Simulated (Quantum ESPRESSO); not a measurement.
# TiFe (Pm-3m) in Quantum ESPRESSO: a series of runs, part 2 of 2

Quantum ESPRESSO 7.5.

**3. Single point, LDA, collinear spin, ferromagnetic start, 12.39 Å³/atom**

pw.in reads:

```
&CONTROL
  calculation = 'scf'
  prefix = 'pwscf'
  outdir = './tmp'
  pseudo_dir = './pseudo'
  tprnfor = .true.
  tstress = .true.
  disk_io = 'nowf'
/
&SYSTEM
  ibrav = 0
  nat = 2
  ntyp = 2
  ecutwfc = 56
  ecutrho = 448
  nbnd = 24
  occupations = 'smearing'
  smearing = 'fd'
  degauss = 0.00367493
  nspin = 2
  starting_magnetization(1) = 0.1875
  starting_magnetization(2) = 0.0833
/
&ELECTRONS
  conv_thr = 4d-10
  electron_maxstep = 120
  mixing_beta = 0.3
/
ATOMIC_SPECIES
Fe    55.8450 fe_lda_v1.5.uspp.F.UPF
Ti    47.8670 ti_lda_v1.4.uspp.F.UPF
CELL_PARAMETERS angstrom
   2.9152482595    0.0000000000    0.0000000000
   0.0000000000    2.9152482595    0.0000000000
   0.0000000000    0.0000000000    2.9152482595
ATOMIC_POSITIONS crystal
Fe     0.0000000000    0.0000000000    0.0000000000
Ti     0.5000000000    0.5000000000    0.5000000000
K_POINTS automatic
9 9 9 0 0 0
```

Potentials or basis: GBRV 1.5 LDA.

On the command line:

```console
$ OMP_NUM_THREADS=1 mpirun -n 2 pw.x -nk 2 -in pw.in > pw.out
```

The run converged. Its results:

| Quantity | Value |
| --- | --- |
| Free energy | -5029.0366 eV |
| Pressure | -6.4 GPa |
| Band gap on the k mesh | none (metal or under the smearing width) |
| Net moment | 0.00 μB per cell |
| Absolute moment | 0.00 μB per cell |
| Valence electrons inside the program's atomic spheres | Fe 14.71; Ti 10.00 |

Caveat: the starting moments collapsed, and a magnetic state may lie lower.

**4. Single point, LDA, collinear spin, ferromagnetic start, 12.65 Å³/atom**

Changes to pw.in since step 3:

```diff
@@ -32,5 +32,5 @@
 CELL_PARAMETERS angstrom
-   2.9152482595    0.0000000000    0.0000000000
-   0.0000000000    2.9152482595    0.0000000000
-   0.0000000000    0.0000000000    2.9152482595
+   2.9357788533    0.0000000000    0.0000000000
+   0.0000000000    2.9357788533    0.0000000000
+   0.0000000000    0.0000000000    2.9357788533
 ATOMIC_POSITIONS crystal
```

On the command line:

```console
$ OMP_NUM_THREADS=1 mpirun -n 2 pw.x -nk 2 -in pw.in > pw.out
```

Results (log left out):

| Item | Value |
| --- | --- |
| Free energy | -5029.0090 eV |
| Pressure | -10.4 GPa |
| Band gap on the k mesh | none (metal or under the smearing width) |
| Net moment | 0.00 μB per cell |
| Absolute moment | 0.00 μB per cell |
| Valence electrons inside the program's atomic spheres | Fe 14.72; Ti 10.01 |

Caveat: the starting moments collapsed, and a magnetic state may lie lower.

**5. Single point, LDA, collinear spin, ferromagnetic start, 12.92 Å³/atom**

Changes to pw.in since step 4:

```diff
@@ -32,5 +32,5 @@
 CELL_PARAMETERS angstrom
-   2.9357788533    0.0000000000    0.0000000000
-   0.0000000000    2.9357788533    0.0000000000
-   0.0000000000    0.0000000000    2.9357788533
+   2.9560262438    0.0000000000    0.0000000000
+   0.0000000000    2.9560262438    0.0000000000
+   0.0000000000    0.0000000000    2.9560262438
 ATOMIC_POSITIONS crystal
```

On the command line:

```console
$ OMP_NUM_THREADS=1 mpirun -n 2 pw.x -nk 2 -in pw.in > pw.out
```

Hardware: 2 MPI ranks of Arm Neoverse V2, shared host.

The run converged. Its results:

- Free energy: -5028.9688 eV
- Pressure: -14.0 GPa
- Band gap on the k mesh: none (metal or under the smearing width)
- Net moment: 0.00 μB per cell
- Absolute moment: 0.00 μB per cell
- Valence electrons inside the program's atomic spheres: Fe 14.74; Ti 10.02

Caveat: the starting moments collapsed, and a magnetic state may lie lower.

**6. Single point, LDA, collinear spin, ferromagnetic start, 13.18 Å³/atom**

Changes to pw.in since step 5:

```diff
@@ -32,5 +32,5 @@
 CELL_PARAMETERS angstrom
-   2.9560262438    0.0000000000    0.0000000000
-   0.0000000000    2.9560262438    0.0000000000
-   0.0000000000    0.0000000000    2.9560262438
+   2.9760000000    0.0000000000    0.0000000000
+   0.0000000000    2.9760000000    0.0000000000
+   0.0000000000    0.0000000000    2.9760000000
 ATOMIC_POSITIONS crystal
```

Potentials or basis: GBRV 1.5 LDA.

On the command line:

```console
$ OMP_NUM_THREADS=1 mpirun -n 2 pw.x -nk 2 -in pw.in > pw.out
```

The run converged. Its results:

```
Free energy                                           : -5028.9176 eV
Pressure                                              : -17.2 GPa
Band gap on the k mesh                                : none (metal or under the smearing width)
Net moment                                            : 0.00 μB per cell
Absolute moment                                       : 0.00 μB per cell
Valence electrons inside the program's atomic spheres : Fe 14.76; Ti 10.03
```

Caveat: the starting moments collapsed, and a magnetic state may lie lower.

**7. Single point, LDA, collinear spin, ferromagnetic start, 13.44 Å³/atom**

Changes to pw.in since step 6:

```diff
@@ -32,5 +32,5 @@
 CELL_PARAMETERS angstrom
-   2.9760000000    0.0000000000    0.0000000000
-   0.0000000000    2.9760000000    0.0000000000
-   0.0000000000    0.0000000000    2.9760000000
+   2.9957091837    0.0000000000    0.0000000000
+   0.0000000000    2.9957091837    0.0000000000
+   0.0000000000    0.0000000000    2.9957091837
 ATOMIC_POSITIONS crystal
```

On the command line:

```console
$ OMP_NUM_THREADS=1 mpirun -n 2 pw.x -nk 2 -in pw.in > pw.out
```

Hardware: 2 MPI ranks of Arm Neoverse V2, shared host.

Results (log left out):

* Free energy: -5028.8565 eV
* Pressure: -20.0 GPa
* Band gap on the k mesh: none (metal or under the smearing width)
* Net moment: 0.00 μB per cell
* Absolute moment: 0.00 μB per cell
* Valence electrons inside the program's atomic spheres: Fe 14.77; Ti 10.04

Caveat: the starting moments collapsed, and a magnetic state may lie lower.

**8. Single point, LDA, collinear spin, ferromagnetic start, 13.71 Å³/atom**

Changes to pw.in since step 7:

```diff
@@ -32,5 +32,5 @@
 CELL_PARAMETERS angstrom
-   2.9957091837    0.0000000000    0.0000000000
-   0.0000000000    2.9957091837    0.0000000000
-   0.0000000000    0.0000000000    2.9957091837
+   3.0151623858    0.0000000000    0.0000000000
+   0.0000000000    3.0151623858    0.0000000000
+   0.0000000000    0.0000000000    3.0151623858
 ATOMIC_POSITIONS crystal
```

On the command line:

```console
$ OMP_NUM_THREADS=1 mpirun -n 2 pw.x -nk 2 -in pw.in > pw.out
```

Hardware: 2 MPI ranks of Arm Neoverse V2, shared host.

The run converged. Its results:

```yaml
Free_energy: -5028.7864 eV
Pressure: -22.6 GPa
Band_gap_on_the_k_mesh: none (metal or under the smearing width)
Net_moment: 0.00 μB per cell
Absolute_moment: 0.00 μB per cell
Valence_electrons_inside_the_program's_atomic_spheres: Fe 14.79; Ti 10.05
```

Caveat: the starting moments collapsed, and a magnetic state may lie lower.

**9. Single point, LDA, collinear spin, ferromagnetic start, 13.97 Å³/atom**

Changes to pw.in since step 8:

```diff
@@ -32,5 +32,5 @@
 CELL_PARAMETERS angstrom
-   3.0151623858    0.0000000000    0.0000000000
-   0.0000000000    3.0151623858    0.0000000000
-   0.0000000000    0.0000000000    3.0151623858
+   3.0343677595    0.0000000000    0.0000000000
+   0.0000000000    3.0343677595    0.0000000000
+   0.0000000000    0.0000000000    3.0343677595
 ATOMIC_POSITIONS crystal
```

Potentials or basis: GBRV 1.5 LDA.

On the command line:

```console
$ OMP_NUM_THREADS=1 mpirun -n 2 pw.x -nk 2 -in pw.in > pw.out
```

The run converged. Its results:

```yaml
Free_energy: -5028.7085 eV
Pressure: -24.8 GPa
Band_gap_on_the_k_mesh: none (metal or under the smearing width)
Net_moment: 0.00 μB per cell
Absolute_moment: 0.00 μB per cell
Valence_electrons_inside_the_program's_atomic_spheres: Fe 14.80; Ti 10.06
```

Caveat: the starting moments collapsed, and a magnetic state may lie lower.

**10. Equation of state, LDA, collinear spin, ferromagnetic start**

This step only gathers the single runs of the series.

What came out:

- Equilibrium volume: 12.02 Å³/atom (rough: see the caveat)
- Bulk modulus: 226 GPa (rough)

Energy against volume, from the lowest point:
| volume (Å³/atom) | energy (meV/atom) |
| --- | --- |
| 12.388 | 0.00 |
| 12.651 | 13.81 |
| 12.915 | 33.90 |
| 13.179 | 59.51 |
| 13.442 | 90.08 |
| 13.706 | 125.12 |
| 13.969 | 164.08 |

Caveat: the minimum lies near or beyond the end of the volumes run.
